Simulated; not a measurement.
# Sr2TiO4: one cell, many SCF starts

Wanted: the lowest electronic state of Sr2TiO4 in this cell. One SCF may end in a higher state, so several starts are tried. The cell (7 atoms) is Sr2TiO4 in the coordinates of a database entry, unrelaxed (space group I4/mmm). Source: COD entry 1517788; the sample's temperature and pressure aren't taken into account.

Computed with an electronic-structure code (DFT PBE+U, PAW, plane waves, scalar-relativistic; U − J = 3 eV on Ti d, unless a step's input says otherwise).

## 1. The starting structure

The structure is tetragonal, space group I4/mmm (No. 139). Conventional cell: a = 3.884 Å, b = 3.884 Å, c = 12.600 Å, α = 90.00°, β = 90.00°, γ = 90.00°. Sr (site symmetry 4mm) has 9 O at 2.56 to 2.75 Å as nearest neighbours. Ti (site symmetry 4/mmm) has 6 O at 1.92 to 1.94 Å as nearest neighbours. Around O (site symmetry mmm) lie 2 Ti at 1.94 Å and 4 Sr at 2.67 Å. O (site symmetry 4mm) has 1 Ti at 1.92 Å and 5 Sr at 2.56 to 2.75 Å as nearest neighbours.

Structure file:

```cif
data_structure
_symmetry_space_group_name_H-M 'I4/mmm'
_symmetry_Int_Tables_number 139
_cell_length_a 3.8840
_cell_length_b 3.8840
_cell_length_c 12.6000
_cell_angle_alpha 90.000
_cell_angle_beta 90.000
_cell_angle_gamma 90.000
_cell_volume 190.08
loop_
_atom_site_label
_atom_site_type_symbol
_atom_site_symmetry_multiplicity
_atom_site_Wyckoff_symbol
_atom_site_fract_x
_atom_site_fract_y
_atom_site_fract_z
_atom_site_occupancy
Sr1 Sr 4 e 0.00000 0.00000 0.35500 1
Ti1 Ti 2 a 0.00000 0.00000 0.00000 1
O1 O 4 c 0.00000 0.50000 0.00000 1
O2 O 4 e 0.00000 0.00000 0.15200 1
```

In tables a label like O7 counts atoms in the order of input.yaml; a structure file may count by element.

Planned first: usual moment, plain SCF; no spin polarisation; spin on, no moments given (the program may seed its own), plain SCF. Further starts follow from what these give.

A plain SCF has the search for lower states switched off and ends at the first converged state. Ends within 0.2 meV/atom and 0.1 μB count as one state.

The total moment includes the space between the atomic spheres.

## 2. Usual moment, plain SCF

Input file input.yaml:

```yaml
crystal:
  lattice:
    - [-1.942, 1.942, 6.3]
    - [1.942, -1.942, 6.3]
    - [1.942, 1.942, -6.3]
  atoms:
    - { symbol: Sr, position: [0.355, 0.355, 0.0] }
    - { symbol: Sr, position: [0.645, 0.645, 0.0] }
    - { symbol: Ti, position: [0.0, 0.0, 0.0], spin: 1.0 }
    - { symbol: O, position: [0.5, 0.0, 0.5] }
    - { symbol: O, position: [0.0, 0.5, 0.5] }
    - { symbol: O, position: [0.152, 0.152, 0.0] }
    - { symbol: O, position: [0.848, 0.848, 0.0] }
magnetization:
  spin_polarized: true
hamiltonian:
  xc: pbe
  pseudopotentials: { kind: paw }
  hubbard: { sites: [{ species: Ti, l: d, u_eff: 3.0 }] }
basis:
  ecutwfc: 420
kpoints:
  mp_grid: { grid: [5, 5, 7] }
scf:
  occupations: { method: gaussian, width: 0.03 }
  lower_state_search: "off"
output:
  forces: true
  stress: true
```

Command:

```console
$ dft run input.yaml --threads 2 --pin off --max-ram 5120MiB --backend cpu --events-out ev --progress --plain --runs-dir out
```

The program printed, shortened:

```text
Warning: crystal.symmetry: narrowed to the stabiliser of the k-point mesh — unitary ops 16 → 4; excluded 12 operations that carry a point of the 5×5×7 mesh (shift [0, 0, 0]) off the mesh (the run samples exactly the mesh kpoints.mp_grid names, as under crystal.symmetry.detect: false, and [...]
basis.fft_grid_basis auto: the FFT boxes are laid along the combinations [[1, 0, 1], [0, 1, 1], [0, 0, 1]] of the cell's own vectors, 3.884, 3.884 and 6.873 Å long. The dense box has 27×27×48 points. Along the cell's own vectors, as sized, it would have 48×48×48, 3.16 times as many. [...]
Sr: projections on atomic orbitals take those of the free atom [Ar 3d10] 4s2 4p6 5s2, of charge +0.00 (hamiltonian.pseudopotentials.projection_atoms); the dataset's partial waves leave at most 2.8e-6 of an orbital's norm unspanned inside its sphere
Ti: projections on atomic orbitals take those of the free atom [Ne] 3s2 3p6 3d2 4s2, of charge +0.00 (hamiltonian.pseudopotentials.projection_atoms); the dataset's partial waves leave at most 4.1e-7 of an orbital's norm unspanned inside its sphere
O: projections on atomic orbitals take those of the free atom [He] 2s2 2p4, of charge +0.00 (hamiltonian.pseudopotentials.projection_atoms); the dataset's partial waves leave at most 1.9e-8 of an orbital's norm unspanned inside its sphere
[...]
Pseudopotentials: kind: paw
Pseudopotential: Sr, paw, valence charge 10, recommended cutoff 420 eV (normal), Sr.paw
Pseudopotential: Ti, paw, valence charge 12, recommended cutoff 420 eV (normal), Ti.paw
Pseudopotential: O, paw, valence charge 6, recommended cutoff 420 eV (normal), O.paw
Functional definition: PBE
[...]
SCF iter  16: F=-11866.503184 eV  HF=-11866.503184 eV  |F-HF|=4.18e-11  |Δ(HF+E_count)|=   1.50e-9  Δρ=1.75e-7 (↑1.56e-7 ↓1.75e-7)  dr2=1.22e-10  dr2_m=3.30e-12  M=0.000 μB ∫|m|=0.000 μB  ethr=1.58e-12  ⟨swp⟩=1.0  Hψ=10183  notcnv=0
WARN: the starting moments were not kept: the SCF closed with an absolute magnetisation of 1.9e-6 μB, where they sum to 1 μB in size (1 site). That is at most 0.1 of that sum. Measured as dr2_m measures the in/out step, that magnetisation stands 7.6e-13 eV from none, at or under the [...]
SCF converged after 16 iterations
Magnetization: 0.0000 μB (28.0000 up, 28.0000 down)
Absolute magnetization: 0.0000 μB (∫|ρ↑−ρ↓|, with the PAW one-centre terms)
Spin contamination: 0.0000 ħ² per cell (⟨S²⟩ above its minimum at these occupations)
Per-site moments (μB) at R_I (Å): [(-2.57173238633721e-8, 1.0550925000000002), (-2.5717323981034478e-8, 1.0550924999999995), (-1.051801818809609e-8, 0.79002), (3.327078539459993e-7, 0.801075), (3.3270785402279426e-7, 0.801075), (1.1222979150755318e-7, 0.79002), (1.1222979143529049e-7, [...]
Free energy (F): -11866.503184 eV
[...]
E sigma→0 (E₀):  -11866.503184 eV
Fermi energy:    10.411587 eV
[...]
--- Forces (eV/Å), atoms counted from 1 ---
  atom   1  Sr     0.00000180     0.00000180     0.05201736
  atom   2  Sr    -0.00000180    -0.00000180    -0.05201736
  atom   3  Ti    -0.00000000    -0.00000000     0.00000000
  atom   4  O      0.00000000     0.00000000     0.00000000
  atom   5  O      0.00000000     0.00000000     0.00000000
  atom   6  O      0.00000695     0.00000695     1.74950048
  atom   7  O     -0.00000695    -0.00000695    -1.74950048
[...]
--- Stress (GPa, compression-positive) ---
        5.193614      -0.000847      -0.000447
       -0.000847       5.193614      -0.000447
       -0.000447      -0.000447       8.687749
  P = ⅓ Tr σ = 6.3583 GPa (63.583 kbar)
Occupation matrices written to <dir>
```

Wall time 22 s (2 threads of an Arm CPU, shared host); peak memory 0.67 GiB.

The state reached is non-magnetic, a gap of 2.68 eV on the k-mesh.

## 3. No spin polarisation

input.yaml: that of step 2 with these lines changed.

```diff
@@ -8,3 +8,3 @@
     - { symbol: Sr, position: [0.645, 0.645, 0.0] }
-    - { symbol: Ti, position: [0.0, 0.0, 0.0], spin: 1.0 }
+    - { symbol: Ti, position: [0.0, 0.0, 0.0] }
     - { symbol: O, position: [0.5, 0.0, 0.5] }
@@ -13,4 +13,2 @@
     - { symbol: O, position: [0.848, 0.848, 0.0] }
-magnetization:
-  spin_polarized: true
 hamiltonian:
@@ -29 +27,5 @@
   stress: true
+  write_density: true
+  write_potential: true
+  elf: true
+  volumetric_format: npy
```

Command:

```console
$ dft run input.yaml --threads 2 --pin off --max-ram 5120MiB --backend cpu --events-out ev --progress --plain --runs-dir out
```

The program printed, shortened:

```text
[... 1 line as in an earlier run ...]
basis.fft_grid_basis auto: the FFT boxes are laid along the combinations [[1, -1, 0], [0, 1, 0], [1, 0, 1]] of the cell's own vectors, 5.493, 6.873 and 3.884 Å long. The dense box has 40×48×27 points. Along the cell's own vectors, as sized, it would have 48×48×48, 2.13 times as many. [...]
[... 14 lines as in an earlier run ...]
Basis set: ecut = 420 eV, 1905 PW (Γ), FFT grids on a1−a2, a2, a1+a3, exchange–correlation on 80×96×54 points (8 copies of the dense FFT grid, shifted against one another)
Bands: 35, of which v1, the nominal top of the filled ones, is band 28 counted from 1 (27 counted from 0)
[... 9 lines as in an earlier run ...]
[...]
[... 2 lines as in an earlier run ...]
SCF iter   1: F=—  HF=-11867.270622 eV  |F-HF|=—  |Δ(HF+E_count)|=         —  Δρ=5.79e-2  dr2=3.82e0  ethr=3.10e-3  ⟨swp⟩=9.8  Hψ=10712  notcnv=0
[...]
SCF iter  10: F=-11866.503184 eV  HF=-11866.503184 eV  |F-HF|=1.31e-8  |Δ(HF+E_count)|=   4.74e-7  Δρ=3.79e-6  dr2=1.37e-8  ethr=1.79e-10  ⟨swp⟩=20.8  Hψ=16871  notcnv=0
[...]
SCF converged after 10 iterations
Free energy (F): -11866.503184 eV
[...]
E sigma→0 (E₀):  -11866.503184 eV
Fermi energy:    10.411605 eV
[... 36 lines left out: energy terms, forces, stress, bands ...]
Occupation matrices written to <dir>
```

Run time: 11 s. Hardware: 2 threads of an Arm CPU, shared host; peak memory 0.57 GiB.

The run ends in the same state as step 2 (non-magnetic); it took 10 iterations.

## 4. Spin on, no moments given (the program may seed its own), plain SCF

input.yaml: that of step 3 with these lines changed.

```diff
@@ -27,5 +27,3 @@
   stress: true
-  write_density: true
-  write_potential: true
-  elf: true
-  volumetric_format: npy
+magnetization:
+  spin_polarized: true
```

Command:

```console
$ dft run input.yaml --threads 2 --pin off --max-ram 5120MiB --backend cpu --events-out ev --progress --plain --runs-dir out
```

The program printed, shortened:

```text
Warning: crystal.symmetry: narrowed to the stabiliser of the k-point mesh — unitary ops 16 → 4, anti-unitary 16 → 4; excluded 24 operations that carry a point of the 5×5×7 mesh (shift [0, 0, 0]) off the mesh (the run samples exactly the mesh kpoints.mp_grid names, as under [...]
[... 4 lines as in an earlier run ...]
band count auto-derived: 36 (N_el = 56.0; filled up to band 28; 35 by the electrons, moments and atoms)
[... 25 lines as in an earlier run ...]
SCF iter   1: F=—  HF=-11867.415299 eV  |F-HF|=—  |Δ(HF+E_count)|=         —  Δρ=2.94e-2 (↑2.94e-2 ↓2.94e-2)  dr2=4.32e0  dr2_m=0.00e0  M=0.000 μB ∫|m|=0.000 μB  β_m=0.30  ethr=3.10e-3  ⟨swp⟩=9.7  Hψ=11105  notcnv=0
[...]
[... 1 line as in an earlier run ...]
[...]
SCF iter  13: F=-11866.503184 eV  HF=-11866.503184 eV  |F-HF|=8.53e-9  |Δ(HF+E_count)|=   1.55e-7  Δρ=1.32e-6 (↑1.32e-6 ↓1.32e-6)  dr2=5.06e-9  dr2_m=0.00e0  M=0.000 μB ∫|m|=0.000 μB  ethr=1.79e-10  ⟨swp⟩=4.2  Hψ=5794  notcnv=0
[...]
SCF converged after 13 iterations
Magnetization: 0.0000 μB (28.0000 up, 28.0000 down)
Absolute magnetization: 0.0000 μB (∫|ρ↑−ρ↓|)
Spin contamination: 0.0000 ħ² per cell (⟨S²⟩ above its minimum at these occupations)
Per-site moments (μB) at R_I (Å): [(0.0, 1.0550925000000002), (0.0, 1.0550924999999995), (0.0, 0.79002), (0.0, 0.801075), (0.0, 0.801075), (0.0, 0.79002), (0.0, 0.7900200000000002)]
Free energy (F): -11866.503184 eV
[...]
E sigma→0 (E₀):  -11866.503184 eV
Fermi energy:    10.411596 eV
[... 31 lines left out: energy terms, forces, stress ...]
Occupation matrices written to <dir>
```

Run time: 12 s. Hardware: 2 threads of an Arm CPU, shared host; peak memory 0.67 GiB.

This is the state of step 2 again (non-magnetic), after 13 iterations.

## 5. Usual moment scaled by 1.5, plain SCF

input.yaml: that of step 4 with these lines changed.

```diff
@@ -8,3 +8,3 @@
     - { symbol: Sr, position: [0.645, 0.645, 0.0] }
-    - { symbol: Ti, position: [0.0, 0.0, 0.0] }
+    - { symbol: Ti, position: [0.0, 0.0, 0.0], spin: 1.5 }
     - { symbol: O, position: [0.5, 0.0, 0.5] }
@@ -13,2 +13,4 @@
     - { symbol: O, position: [0.848, 0.848, 0.0] }
+magnetization:
+  spin_polarized: true
 hamiltonian:
@@ -27,3 +29 @@
   stress: true
-magnetization:
-  spin_polarized: true
```

Command:

```console
$ dft run input.yaml --threads 2 --pin off --max-ram 5120MiB --backend cpu --events-out ev --progress --plain --runs-dir out
```

The program printed, shortened:

```text
[... 28 lines as in an earlier run ...]
Starting moments: Σ|m| = 1.5 μB on 1 of 7 sites
[... 2 lines as in an earlier run ...]
SCF iter   1: F=—  HF=-11866.752865 eV  |F-HF|=—  |Δ(HF+E_count)|=         —  Δρ=5.75e-2 (↑5.75e-2 ↓3.48e-2)  dr2=4.19e0  dr2_m=1.23e0  M=0.000 μB ∫|m|=0.482 μB  β_m=0.30  ethr=3.10e-3  ⟨swp⟩=10.2  Hψ=22535  notcnv=0
[...]
[... 1 line as in an earlier run ...]
[...]
spin-set hold released at iteration 7 (site moments contracting): the magnetisation degrees of freedom join the quasi-Newton model from the next iteration; the mixer history was flushed
[...]
SCF iter  16: F=-11866.503184 eV  HF=-11866.503184 eV  |F-HF|=5.82e-11  |Δ(HF+E_count)|=   1.67e-9  Δρ=1.82e-7 (↑1.71e-7 ↓1.82e-7)  dr2=1.38e-10  dr2_m=3.84e-12  M=0.000 μB ∫|m|=0.000 μB  ethr=1.63e-12  ⟨swp⟩=1.0  Hψ=10177  notcnv=0
WARN: the starting moments were not kept: the SCF closed with an absolute magnetisation of 1.8e-6 μB, where they sum to 1.5 μB in size (1 site). That is at most 0.1 of that sum. Measured as dr2_m measures the in/out step, that magnetisation stands 7.1e-13 eV from none, at or under the [...]
SCF converged after 16 iterations
Magnetization: 0.0000 μB (28.0000 up, 28.0000 down)
Absolute magnetization: 0.0000 μB (∫|ρ↑−ρ↓|, with the PAW one-centre terms)
Spin contamination: 0.0000 ħ² per cell (⟨S²⟩ above its minimum at these occupations)
Per-site moments (μB) at R_I (Å): [(-1.6276343010667162e-8, 1.0550925000000002), (-1.6276343148567918e-8, 1.0550924999999995), (1.2752669467458694e-7, 0.79002), (3.1310917753231617e-7, 0.801075), (3.131091775598788e-7, 0.801075), (2.201596788348791e-9, 0.79002), (2.201596760648333e-9, [...]
Free energy (F): -11866.503184 eV
[...]
E sigma→0 (E₀):  -11866.503184 eV
Fermi energy:    10.411587 eV
[... 31 lines left out: energy terms, forces, stress ...]
Occupation matrices written to <dir>
```

Run time: 21 s. Hardware: 2 threads of an Arm CPU, shared host; peak memory 0.67 GiB.

This is the state of step 2 again (non-magnetic), after 16 iterations.

## 6. All ends together

```tsv
step	iterations	state	moments of Ti3 (μB)	total (μB)	gap (eV)	pressure (GPa)	above lowest (meV/atom)
2	16	1	0.00	0.00	2.68	6.4	0.0
3	10	1	0.00	0.00	2.68	6.4	0.0
4	13	1	0.00	0.00	2.68	6.4	0.0
5	16	1	0.00	0.00	2.68	6.4	0.0
```

States are numbered from the lowest. Starts by step: 2 usual moment, plain SCF; 3 no spin polarisation; 4 spin on, no moments given (the program may seed its own), plain SCF; 5 usual moment scaled by 1.5, plain SCF.

The 4 runs of this session took 66 s in all, from 11 s to 22 s each.

Decimal logarithm of the largest residual (eV) by iteration, counted through all cycles of a run:

```tsv
iteration	step 2	step 3	step 4	step 5
1	0.6	0.6	0.6	0.6
2	0.2	-0.1	0.2	0.2
3	-0.6	-0.8	-0.8	-0.5
4	-0.9	-1.4	-0.9	-0.7
5	-1.3	-2.4	-1.3	-1.0
6	-1.6	-2.9	-1.7	-1.2
8	-2.0	-5.0	-3.4	-1.7
9	-3.1	-6.5	-3.7	-2.8
11	-5.3	-	-5.7	-5.0
12	-5.3	-	-6.9	-5.0
13	-7.0	-	-8.3	-6.9
15	-9.1	-	-	-9.0
16	-9.9	-	-	-9.9
```

## 7. What came out

| quantity | value |
| --- | --- |
| distinct states | 1 from 4 converged runs |
| lowest state | non-magnetic |
| total moment | 0.00 μB per cell |
| gap on the k-mesh | 2.68 eV |
| pressure | 6.4 GPa |
| largest force | 1.750 eV/Å |

The 4 converged runs end in 1 distinct state. Spin polarisation gains nothing here: every starting moment dies out. These are lowest states among those tried, not proven ground states. Forces or pressure are large in this cell, so the entry is far from the computed equilibrium and may be faulty or of a sample under other conditions, or the chosen U doesn't suit it. The mesh has less symmetry than the lattice, which lowers the symmetry of the run.
